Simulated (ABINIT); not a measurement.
Write the native input for ABINIT 10.8.3 (patched build) that does the following.

```
Task                                            : equation of state
Functional                                      : BLYP
Potentials or basis                             : JTH PAW PBE v2.0 sp
Cutoff                                          : 408 eV
k mesh                                          : 9 × 9 × 9
Occupations                                     : fermi-dirac, width 0.05 eV
Spin                                            : no spin polarisation
Fine-grid cutoff                                : 816.342 eV
Exchange and correlation inside the PAW spheres : full angular mesh (pawxcdev 0, this build's default; the released program takes 1)
```

Crystal: Pb.

```
Pb
1.0
     0.00000    2.47502    2.47502
     2.47502    0.00000    2.47502
     2.47502    2.47502    0.00000
Pb
1
Direct
  0.00000 0.00000 0.00000
```

One way to write it, as run:

run.abi

```
# Datasets: one volume each
ndtset 7
getwfk -1
scalecart1 3*0.9795861087
scalecart2 3*0.9864848297
scalecart3 3*0.9932883884
scalecart4 3*1.0000000000
scalecart5 3*1.0066227096
scalecart6 3*1.0131594038
scalecart7 3*1.0196128224

# Pseudopotentials
pp_dirpath "./"
pseudos "Pb.GGA_PBE-JTH_sp.xml"

# Structure
acell 3.5002068511 3.5002068511 3.5002068511 Angstrom
rprim
     0.0000000000     0.7071067812     0.7071067812
     0.7071067812     0.0000000000     0.7071067812
     0.7071067812     0.7071067812     0.0000000000
ntypat 1
znucl 82
natom 1
typat 1
xred
     0.0000000000     0.0000000000     0.0000000000

# Plane-wave basis
ecut 15.0
pawecutdg 30.0

# k points
kptopt 1
ngkpt 9 9 9
nshiftk 1
shiftk 0.0 0.0 0.0

# Exchange and correlation
ixc -106131

# Bands and occupations
nband 6
occopt 3
tsmear 0.05 eV

# SCF cycle
nstep 100
tolvrs 1.0e-9

# Output
iomode 3
prtwf 1
prtden 0
prteig 0
prtebands 0
```

Potentials or basis: JTH PAW PBE v2.0 sp.

Launch:

```sh
$ abinit run.abi > log 2>&1
```

It gave:

```yaml
Equilibrium_volume: "34.83 Å³/atom (rough: see the caveat)"
Bulk_modulus: 30 GPa (rough)
```

Caveat: pressures at fixed basis lie under the slope of the energies; the minimum lies near or beyond the end of the volumes run; the PAW data sets were made with another functional, which shifts forces and pressure a little; this set keeps more shells in the core, which shifts pressures and gaps.

Wall time 32 s on 1 thread of Arm Neoverse V1 (shared host), peak memory 0.12 GiB.
